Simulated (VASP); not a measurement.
Here is a VASP 6.6.1 calculation.

The input INCAR:

```
PREC = Accurate ; ENCUT = 520
EDIFF = 1E-7 ; ISMEAR = -1
SIGMA = 0.02 ; LREAL = F
LASPH = T ; NELM = 100
ALGO = Normal ; ISIF = 2
LWAVE = F ; LCHARG = F
GGA = PE ; NBANDS = 15
```

KPOINTS

```
Automatic mesh
0
Gamma
  7 7 7
```

Contents of POSCAR:

```
RbCl
1.0
    3.8191627574      0.0000000000      0.0000000000
    0.0000000000      3.8191627574      0.0000000000
    0.0000000000      0.0000000000      3.5923200000
Rb Cl
1 1
Direct
    0.0000000000      0.0000000000      0.0000000000
    0.5000000000      0.5000000000      0.5000000000
```

Potentials or basis: VASP PAW PBE potentials, release 64 (Rb_sv, Cl).

The run is started by

```console
$ cat potpaw_PBE.64/Rb_sv/POTCAR potpaw_PBE.64/Cl/POTCAR > POTCAR
$ mpirun -np 1 vasp_std > vasp.out
```

(1) Estimate the band gap on the k mesh.

(2) Estimate the pressure.

## Answers

(1) 5.46 eV, indirect (least direct gap 5.50 eV).

(2) 5.5 GPa.

Caveat: an odd mesh through Γ misses points on the zone boundary, where band edges often lie.

The PBE single point behind this (2 atoms in its input) took 16 s on one MPI rank of Intel Xeon Platinum 8375C (Ice Lake). The host was shared, so the time is rough.
